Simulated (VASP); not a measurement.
# TePb (Fm-3m) in VASP: a series of runs, part 2 of 2

VASP 6.6.1.

## 6. Single point, PBE

The input, INCAR:

```
SYSTEM = TePb
ALGO     = Normal         ! electronic algorithm
EDIFF    = 1E-6           ! SCF threshold, eV
ENCUT    = 500            ! plane-wave cutoff, eV
GGA      = PE             ! functional
GGA_COMPAT= .FALSE.      
ISIF     = 2              ! what is computed and relaxed
ISMEAR   = 0              ! smearing method
LASPH    = .TRUE.         ! aspherical terms in the spheres
LCHARG   = .FALSE.        ! write CHGCAR
LREAL    = .FALSE.        ! projectors in reciprocal space
LWAVE    = .FALSE.        ! write WAVECAR
NBANDS   = 17             ! bands
NELM     = 120            ! most SCF steps
PREC     = Accurate       ! precision mode
SIGMA    = 0.01           ! smearing width, eV
```

The input, KPOINTS:

```
k-points
0
G
  6 6 6
  0 0 0
```

The input, POSCAR:

```
TePb
1.0
    0.0000000000      3.2678555508      3.2678555508
    3.2678555508      0.0000000000      3.2678555508
    3.2678555508      3.2678555508      0.0000000000
Te Pb
1 1
Direct
    0.5000000000      0.5000000000      0.5000000000
    0.0000000000      0.0000000000      0.0000000000
```

Potentials or basis: VASP PAW PBE potentials, release 64 (Te, Pb_d).

Run with:

```sh
cat potpaw_PBE.64/Te/POTCAR potpaw_PBE.64/Pb_d/POTCAR > POTCAR
mpirun -np 1 vasp_std > vasp.out
```

OUTCAR:

```text
SYSTEM = TePb
   EDIFF = 1E-6
   ENCUT = 500
   GGA = PE
   ISIF = 2
   ISMEAR = 0
   LASPH = .TRUE.
   LREAL = .FALSE.
   NELM = 120
   PREC = Accurate

 ion  position               nearest neighbor table
   1  0.500  0.500  0.500-   2 3.27   2 3.27   2 3.27   2 3.27   2 3.27   2 3.27
   2  0.000  0.000  0.000-   1 3.27   1 3.27   1 3.27   1 3.27   1 3.27   1 3.27

  LATTYP: Found a face centered cubic cell.
 ALAT       =     6.5357111016

  Lattice vectors:

 A1 = (   0.0000000000,   3.2678555508,   3.2678555508)
 A2 = (   3.2678555508,   0.0000000000,   3.2678555508)
 A3 = (   3.2678555508,   3.2678555508,   0.0000000000)

Analysis of symmetry for initial positions (statically):
=====================================================================
 Subroutine PRICEL returns:
 Original cell was already a primitive cell.

 Routine SETGRP: Setting up the symmetry group for a
 face centered cubic supercell.

 Subroutine GETGRP returns: Found 48 space group operations
 (whereof 48 operations were pure point group operations)
 out of a pool of 48 trial point group operations.

The static configuration has the point symmetry O_h .

Analysis of symmetry for dynamics (positions and initial velocities):
=====================================================================
 Subroutine PRICEL returns:
 Original cell was already a primitive cell.

 Routine SETGRP: Setting up the symmetry group for a
 face centered cubic supercell.

 Subroutine GETGRP returns: Found 48 space group operations
 (whereof 48 operations were pure point group operations)
 out of a pool of 48 trial point group operations.

The dynamic configuration has the point symmetry O_h .

 Subroutine INISYM returns: Found 48 space group operations
 (whereof 48 operations are pure point group operations),
 and found     1 'primitive' translations

----------------------------------------------------------------------------------------

                                     Primitive cell

  volume of cell :      69.7941

  direct lattice vectors                    reciprocal lattice vectors
     0.000000000  3.267855551  3.267855551    -0.153005539  0.153005539  0.153005539
     3.267855551  0.000000000  3.267855551     0.153005539 -0.153005539  0.153005539
     3.267855551  3.267855551  0.000000000     0.153005539  0.153005539 -0.153005539

  length of vectors
     4.621445640  4.621445640  4.621445640     0.265013367  0.265013367  0.265013367

  position of ions in fractional coordinates (direct lattice)
     0.500000000  0.500000000  0.500000000
     0.000000000  0.000000000  0.000000000

  ion indices of the primitive-cell ions
   primitive index   ion index
                 1           1
                 2           2

----------------------------------------------------------------------------------------

 KPOINTS: k-points

Automatic generation of k-mesh.
 Grid dimensions read from file:
 generate k-points for:    6    6    6

 Generating k-lattice:

  Cartesian coordinates                     Fractional coordinates (reciprocal lattice)
    -0.025500923  0.025500923  0.025500923     0.166666667  0.000000000  0.000000000
     0.025500923 -0.025500923  0.025500923     0.000000000  0.166666667  0.000000000
     0.025500923  0.025500923 -0.025500923     0.000000000  0.000000000  0.166666667

  Length of vectors
     0.044168895  0.044168895  0.044168895

  Shift w.r.t. Gamma in fractional coordinates (k-lattice)
     0.000000000  0.000000000  0.000000000

 Subroutine IBZKPT returns following result:
 ===========================================

 Found     16 irreducible k-points:

 Following reciprocal coordinates:
            Coordinates               Weight
  0.000000  0.000000  0.000000      1.000000
  0.166667  0.000000  0.000000      8.000000
  0.333333  0.000000  0.000000      8.000000
  0.500000  0.000000  0.000000      4.000000
  0.166667  0.166667  0.000000      6.000000
  0.333333  0.166667  0.000000     24.000000
[... 8 lines left out ...]
 -0.333333  0.333333  0.166667     24.000000
 -0.333333  0.500000  0.166667     12.000000
   k-points           NKPTS =     16   k-points in BZ     NKDIM =     16   number of bands    NBANDS=     17
   number of dos      NEDOS =    301   number of ions     NIONS =      2
   total plane-waves  NPLWV =  46656
   dimension x,y,z NGX =    36 NGY =   36 NGZ =   36
   dimension x,y,z NGXF=    72 NGYF=   72 NGZF=   72
   ions per type =               1   1
   NGX,Y,Z   is equivalent  to a cutoff of  12.95, 12.95, 12.95 a.u.
   NGXF,Y,Z  is equivalent  to a cutoff of  25.90, 25.90, 25.90 a.u.
 SYSTEM =  TePb
   PREC   = accura    normal or accurate (medium, high low for compatibility)
   ISTART =      0    job   : 0-new  1-cont  2-samecut
   ICHARG =      2    charge: 1-file 2-atom 10-const
   ISPIN  =      1    spin polarized calculation?
   LNONCOLLINEAR =      F non collinear calculations
   LSORBIT =      F    spin-orbit coupling
   LASPH  =      T    aspherical Exc in radial PAW
   ENCUT  =  500.0 eV  36.75 Ry    6.06 a.u.   8.43  8.43  8.43*2*pi/ulx,y,z
   NELM   =    120;   NELMIN=  2; NELMDL= -5     # of ELM steps
   EDIFF  = 0.1E-05   stopping-criterion for ELM
   LREAL  =      F    real-space projection
   EDIFFG = 0.1E-04   stopping-criterion for IOM
   NSW    =      0    number of steps for IOM
   IBRION =     -1    ionic relax: 0-MD 1-quasi-New 2-CG
   NFREE  =      0    steps in history (QN), initial steepest desc. (CG)
   ISIF   =      2    stress and relaxation
   ISYM   =      2    0-nonsym 1-usesym 2-fastsym
   POTIM  = 0.5000    time-step for ionic-motion
   TEBEG  =    0.0;   TEEND  =   0.0 temperature during run
   PSTRESS=    0.0 pullay stress
   NELECT =      20.0000    total number of electrons
   NUPDOWN=      -1.0000    fix difference up-down
   EMIN   =  10.00;   EMAX   =-10.00  energy-range for DOS
   EFERMI =   0.00;   METHOD = LEGACY
   ISMEAR =     0;   SIGMA  =   0.01  broadening in eV -4-tet -1-fermi 0-gaus
   EFERMI_NEDOS =   21; number of points for ismear=-14 and -15
   IALGO  =     38    algorithm
   IMIX   =      4    mixing-type and parameters
     AMIX     =   0.40;   BMIX     =  1.00
     AMIX_MAG =   1.60;   BMIX_MAG =  1.00
  volume/ion in A,a.u.               =      34.90       235.50
  Fermi-wavevector in a.u.,A,eV,Ry     =   1.079308  2.039596 15.849499  1.164905
  Thomas-Fermi vector in A             =   2.215269
   LORBIT       =      0    0 simple, 1 ext, 2 COOP (PROOUT), +10 PAW based schemes
   GGA     = PE    functional components
   LHFCALC =     F    Hartree Fock is set to
   AEXX    =    0.0000 exact exchange contribution
   IVDW    =     0    specifies the selected vdW correction
   LEPSILON=     F    determine dielectric tensor
   LRPA    =     F    only Hartree local field effects (RPA)
 non-spin polarized calculation
 Gauss-broadening in eV      SIGMA  =   0.01
  energy-cutoff  :      500.00
  volume of cell :       69.79
 maximum number of plane-waves:      1807
 NGX is ok and might be reduce to    36
   NGX = 17   NGY = 17   NGZ = 17

 number of electron      20.0000002 magnetization

 Free energy of the ion-electron system (eV)
  ---------------------------------------------------
  ext. energy  EPLUGINS =         0.00000000
  ---------------------------------------------------
  free energy    TOTEN  =        -7.52187049 eV

  energy without entropy =       -7.52187049  energy(sigma->0) =       -7.52187049

 E-fermi :   5.2352     XC(G=0):  -9.1483

 val. band max:        5.1862773567   @ k =   0.5000   0.0000   0.0000
 cond. band min:       5.9901360943   @ k =   0.5000   0.0000   0.0000
 fundamental gap:      0.8038587377
 Fermi energy:         5.2352231181

 k-point     1 :       0.0000    0.0000    0.0000
  band No.  band energies     occupation
      1     -11.4783      2.00000
      2     -11.4783      2.00000
      3     -11.4716      2.00000
      4     -11.4716      2.00000
      5     -11.4716      2.00000
      6      -6.5501      2.00000
[... 9 lines left out ...]
     16      11.0657      0.00000
     17      12.6577      0.00000
[... 281 lines left out ...]
 k-point    16 :      -0.3333    0.5000    0.1667
  band No.  band energies     occupation
      1     -11.5191      2.00000
      2     -11.4760      2.00000
      3     -11.4726      2.00000
      4     -11.4572      2.00000
      5     -11.4491      2.00000
      6      -4.8817      2.00000
[... 9 lines left out ...]
     16      15.7779      0.00000
     17      16.5876      0.00000

------------------------ aborting loop because EDIFF is reached ----------------------------------------

  FORCE on cell =-STRESS in cart. coord.  units (eV):
  Direction    XX          YY          ZZ          XY          YZ          ZX
  --------------------------------------------------------------------------------------
  -------------------------------------------------------------------------------------
  Total        0.2451051      0.2451051      0.2451051      0.0000000      0.0000000     -0.0000000
  in kB        5.6265795      5.6265795      5.6265795      0.0000000      0.0000000     -0.0000000
  external PRESSURE =       5.6265795 kB  Pullay stress =       0.0000000 kB

 VOLUME and BASIS-vectors are now :
 -----------------------------------------------------------------------------
  energy-cutoff  :      500.00
  volume of cell :       69.79
      direct lattice vectors                 reciprocal lattice vectors
     0.000000000  3.267855551  3.267855551    -0.153005539  0.153005539  0.153005539
     3.267855551  0.000000000  3.267855551     0.153005539 -0.153005539  0.153005539
     3.267855551  3.267855551  0.000000000     0.153005539  0.153005539 -0.153005539

 POSITION                                       TOTAL-FORCE (eV/Angst)
 -----------------------------------------------------------------------------------
      3.26786      3.26786      3.26786         0.000000      0.000000      0.000000
      0.00000      0.00000      0.00000        -0.000000     -0.000000     -0.000000
 -----------------------------------------------------------------------------------
    total drift:                               -0.000000      0.000000      0.000000

  FREE ENERGIE OF THE ION-ELECTRON SYSTEM (eV)
  ---------------------------------------------------
  free  energy   TOTEN  =        -7.5218704859 eV

  energy  without entropy=       -7.5218704859  energy(sigma->0) =       -7.52187049
```

Wall time 17 s (1 thread of AMD EPYC 7R13 (Zen 3), shared host); peak memory 0.17 GiB.

Results:

* Free energy: -7.5219 eV
* Pressure: 0.6 GPa
* Band gap on the k mesh: 0.80 eV

Caveat: spin-orbit coupling is left out, which moves the levels of the heavy elements.

## 7. Summary

```tsv
level	potentials or basis	k mesh	cutoff (eV)	gap on the mesh (eV)	pressure (GPa)
LDA	VASP PAW LDA potentials, release 64 (Te, Pb_d)	2 × 2 × 2	500	0.50	3.7
r2SCAN	VASP PAW PBE potentials, release 64 (Te, Pb_d)	2 × 2 × 2	550	1.01	6.5
PBE	VASP PAW PBE potentials, release 64 (Te, Pb_d)	4 × 4 × 4	500	0.80	0.6
r2SCAN	VASP PAW PBE potentials, release 64 (Te, Pb_d)	4 × 4 × 4	550	1.09	0.0
PBE	VASP PAW PBE potentials, release 64 (Te, Pb_d)	6 × 6 × 6	500	0.80	0.6
```

Alike in all rows: task single point; no spin polarisation; cell as given; smearing gaussian 0.01 eV.

Caveats: some runs use coarse meshes; spin-orbit coupling is left out, which moves the levels of the heavy elements; the PAW data sets were made with another functional, which shifts forces and pressure a little (at least some runs).

Absolute energies hang on the potentials; compare differences alone.

## 8. How close it comes

Step 4. Against the measured gap of TePb, 0.19 eV (direct; 4.2 K; a printed reference work, monograph), the calculated 0.80 eV is off by +0.61 eV. Spin-orbit coupling on Pb, Te is left out. The value is that of PBE on a finite k mesh, which can miss the band edges, without temperature or zero-point motion.

Step 5. Measured gap of TePb: 0.19 eV (direct; 4.2 K; a printed reference work, monograph). This calculation gives 1.09 eV (+0.90 eV). Spin-orbit coupling on Pb, Te is left out. The value is that of r2SCAN on a finite k mesh, which can miss the band edges, without temperature or zero-point motion.

Step 6. Measured gap of TePb: 0.19 eV (direct; 4.2 K; a printed reference work, monograph). This calculation gives 0.80 eV (+0.61 eV). Spin-orbit coupling on Pb, Te is left out. The value is that of PBE on a finite k mesh, which can miss the band edges, without temperature or zero-point motion.
